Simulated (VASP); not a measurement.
# Assorted systems: magnetic anisotropy

PBE, spin-orbit coupling, magnetic anisotropy, VASP 6.6.1. Method: fixed density (force theorem). Cutoff, mesh and other numerical settings are chosen for each system.

| System | Space group | k mesh | Largest energy difference between the axes (meV per magnetic atom) | Spin moment (muB per cell) |
|---|---|---|---|---|
| MnS | P6_3mc | 7 × 7 × 4 | 0.05 | 9.85 |
| Cr | P6_3/mmc | 21 × 21 × 11 | 0.08 | 1.95 |
| Co | P-3m1 | 23 × 23 × 12 | 0.02 | 3.22 |
| Co | P6_3/mmc | 23 × 23 × 13 | 0.00 | 3.16 |
| Ni | P6_3/mmc | 30 × 30 × 16 | 0.04 | 1.23 |
| FeNi₃ | Pmmn | 10 × 8 × 9 | 0.06 | 8.97 |
| MnAs | P6_3/mmc | 7 × 7 × 4 | 0.06 | 0.00 |
| Mn₃Sn | P6_3/mmc | 8 × 8 × 9 | 0.01 | 18.93 |
| FePt | P4/mmm | 18 × 18 × 13 | 2.67 | 3.27 |

Limits: The dipole interaction of the moments (shape anisotropy) isn't included; noted for MnS, Cr, Co, Ni, FeNi₃, Mn₃Sn, FePt: only parallel moments were run, and another order may be the real one; noted for MnS, Cr, Co, FeNi₃, MnAs, Mn₃Sn, FePt: the mesh and smearing weren't varied, so small differences aren't settled; noted for MnAs: only antiparallel moments were run, and another order may be the real one.

## Input for Co (P6_3/mmc)

INCAR.step1:
```
ALGO = Normal ; EDIFF = 1E-8
ENCUT = 450 ; GGA = PE
GGA_COMPAT = False ; ISMEAR = -5
ISPIN = 2 ; ISYM = 2
LASPH = True ; LCHARG = True
LMAXMIX = 4 ; LORBIT = 11
LREAL = False ; LWAVE = False
MAGMOM = 2.5 2.5 ; NBANDS = 17
NELM = 200 ; PREC = Accurate
SIGMA = 0.1
```

INCAR.step2, as INCAR.step1 but for:
```
- ISPIN = 2
- LCHARG = True
- MAGMOM = 2.5 2.5
- NBANDS = 17
+ ICHARG = 11
+ LCHARG = False
+ LORBMOM = True
+ LSORBIT = True
+ MAGMOM = 0 0 2.5 0 0 2.5
+ NBANDS = 34
+ SAXIS = 0 0 1
```

INCAR.step3, as INCAR.step2 but for:
```
- SAXIS = 0 0 1
+ SAXIS = 0.5 0 0.866
```

INCAR.step4 to INCAR.step5 change the same tag again: SAXIS = 0.866 0 0.5, 1 0 0.

KPOINTS:
```
k-points
0
Gamma
  23 23 13
```

POSCAR:
```
Co
1.0
    2.4719999032      0.0000000000      0.0000000000
   -1.2359999516      2.1408147143      0.0000000000
    0.0000000000      0.0000000000      4.0211440800
Co
2
Direct
    0.6666666667      0.3333333333      0.7500000000
    0.3333333333      0.6666666667      0.2500000000
```

Commands (each step's output is kept before the next begins):
```
cat potpaw_PBE.64/Co/POTCAR > POTCAR
cp INCAR.step1 INCAR
mpirun -np 8 vasp_std > vasp.out
cp INCAR.step2 INCAR
mpirun -np 8 vasp_ncl > vasp.out
cp INCAR.step3 INCAR
mpirun -np 8 vasp_ncl > vasp.out
cp INCAR.step4 INCAR
mpirun -np 8 vasp_ncl > vasp.out
cp INCAR.step5 INCAR
mpirun -np 8 vasp_ncl > vasp.out
```

Cost: 9 timed runs behind this (inputs of 2 to 8 atoms) needed 6.7 to 63 min of wall time each (median 18 min), on 4 to 8 MPI ranks of various Intel Xeon processors. The hosts were shared, so the times are rough.
